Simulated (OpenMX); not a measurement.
YN:

```
Y N
1.0
     0.00000    2.64799    2.64799
     2.64799    0.00000    2.64799
     2.64799    2.64799    0.00000
Y N
1 1
Direct
  0.00642 0.00506 0.99128
  0.24980 0.25793 0.24602
```

The cell comes from a database or a generator and needn't be the stable form of this composition.

The cell isn't the ideal one: atoms moved at random, drawn with an rms of 0.05 Å.

Base run:

```yaml
Program: OpenMX 3.8.5
Functional: PBE
Potentials_or_basis: OpenMX 2013 PBE set, Y8.0-s3p2d2, N6.0-s2p2d1, grid cutoff 500 Ry
k_mesh: 9 × 9 × 9
Occupations: fermi-dirac, width 0.05 eV
Spin: no spin polarisation
```

Its results: band gap on the k mesh 2.18 eV, indirect (least direct gap 2.19 eV); pressure -0.2 GPa; largest force 0.160 eV/Å.

**Question.** After a change of settings the same cell gave: band gap on the k mesh 2.26 eV, indirect (least direct gap 2.27 eV); pressure -1.3 GPa; largest force 0.151 eV/Å. Which change was it?
A. potentials or basis from OpenMX 2013 PBE set, Y8.0-s3p2d2, N6.0-s2p2d1, grid cutoff 500 Ry to OpenMX 2013 PBE set, Y8.0-s3p2d2, N6.0-s2p2d1, grid cutoff 400 Ry; k mesh from 9 × 9 × 9 to 7 × 7 × 7
B. potentials or basis from OpenMX 2013 PBE set, Y8.0-s3p2d2, N6.0-s2p2d1, grid cutoff 500 Ry to OpenMX 2013 PBE set, Y8.0-s3p3d2f1, N6.0-s3p2d2, grid cutoff 400 Ry
C. potentials or basis from OpenMX 2013 PBE set, Y8.0-s3p2d2, N6.0-s2p2d1, grid cutoff 500 Ry to OpenMX 2013 PBE set, Y8.0-s3p2d2, N6.0-s2p2d1, grid cutoff 160 Ry
D. potentials or basis from OpenMX 2013 PBE set, Y8.0-s3p2d2, N6.0-s2p2d1, grid cutoff 500 Ry to OpenMX 2013 PBE set, Y8.0-s3p2d1, N6.0-s2p2, grid cutoff 400 Ry

**Answer.** B.

Caveats: an odd mesh through Γ misses points on the zone boundary, where band edges often lie; the basis of atomic orbitals isn't converged, which shifts pressures, moduli and gaps.

Run times: 7 timed runs behind this (PBE single point; inputs of 2 atoms) took 52 s to 2.9 min of wall time each (median 73 s), on one thread of Arm Neoverse V1. Launch command: `openmx YN.dat -nt 1 > YN.std`. The hosts were shared with other jobs, which can slow a run.
